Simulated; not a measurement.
## RbNO₃, space group R3m: a convergence test of the plane-wave cutoff

Program: the DFT code, driven from Python.

`ecut_rbno3.py`:
```python
"""Cutoff test for RbNO3."""

import dft


def main() -> None:
    structure = (
        dft.Lattice.from_parameters(4.75127, 4.75127, 4.75127, alpha=72.8069, beta=72.8069, gamma=72.8069)
        .atom("Rb", (0.505086, 0.505086, 0.505086))
        .atom("N", (0.966257, 0.966257, 0.966257))
        .atom("O", (0.0951, 0.705558, 0.0951))
        .atom("O", (0.705558, 0.0951, 0.0951))
        .atom("O", (0.0951, 0.0951, 0.705558))
    )

    model = structure.calculation().functional("lda").kpoints(mesh=(4, 4, 4)).occupations("Fixed").band_table()

    rows = []
    for value in [300, 400, 500, 600]:
        rep = model.basis(value).run(threads=1).report
        rows.append((value, rep["free_energy_ev"] / len(rep["lattice"]["sites"]), rep["n_iterations"], rep["gap_by_band_count_ev"], rep["n_pw"]))

    print(" cutoff (eV)   F/atom (eV)    iterations  gap by band count (eV)   plane waves")
    for row in rows:
        print(f"{str(row[0]):>12s}  {row[1]:12.5f}  {row[2]:12d}  {row[3]:22.3f}  {row[4]:12d}")

    # differences from the last row
    for row in rows[:-1]:
        shift = 1000 * (row[1] - rows[-1][1])
        print(f"{row[0]}: {shift:+.2f} meV/atom" + ("  (within 2 meV)" if abs(shift) < 2 else ""))


if __name__ == "__main__":
    main()
```

```console
$ python ecut_rbno3.py
DeckWarning: basis.ecutwfc = 300 eV is below the records' recommended 420 eV, and the density's cutoff is lower with it unless basis.ecutrho_ratio is high enough to keep the records' density cutoff: compare with a run at a higher cutoff
DeckWarning: basis.ecutwfc = 400 eV is below the records' recommended 420 eV, and the density's cutoff is lower with it unless basis.ecutrho_ratio is high enough to keep the records' density cutoff: compare with a run at a higher cutoff
 cutoff (eV)   F/atom (eV)    iterations  gap by band count (eV)   plane waves
         300   -1041.17925             7                   2.936          1125
         400   -1041.55902             7                   2.918          1721
         500   -1041.57437             7                   2.919          2413
         600   -1041.57491             7                   2.919          3241
300: +395.66 meV/atom
400: +15.89 meV/atom
500: +0.54 meV/atom  (within 2 meV)
```
(Warnings from the package without file and line.)

From 500 eV on it stays within 2 meV an atom of the value at 600 eV; the first row (300 eV) is off by 395.7 meV and the last but one by 0.54 meV. The energy falls steadily, as expected when plane waves are added.

Semilocal gaps usually lie well under measured ones. The structure comes from a database of computed cells and needn't be a stable or known phase. Gaps and levels are Kohn-Sham values on a finite set of k-points, without spin-orbit coupling. Shifts are counted from the last row, which is itself no proven limit.

(Lines on the test bed's own set-up are left out of the output.)

Time and hardware: 5 timed runs behind this (inputs of 5 atoms) took 1.2 to 9 s of wall time each (median 2.4 s), on one thread (processor not recorded). The program was a development build.
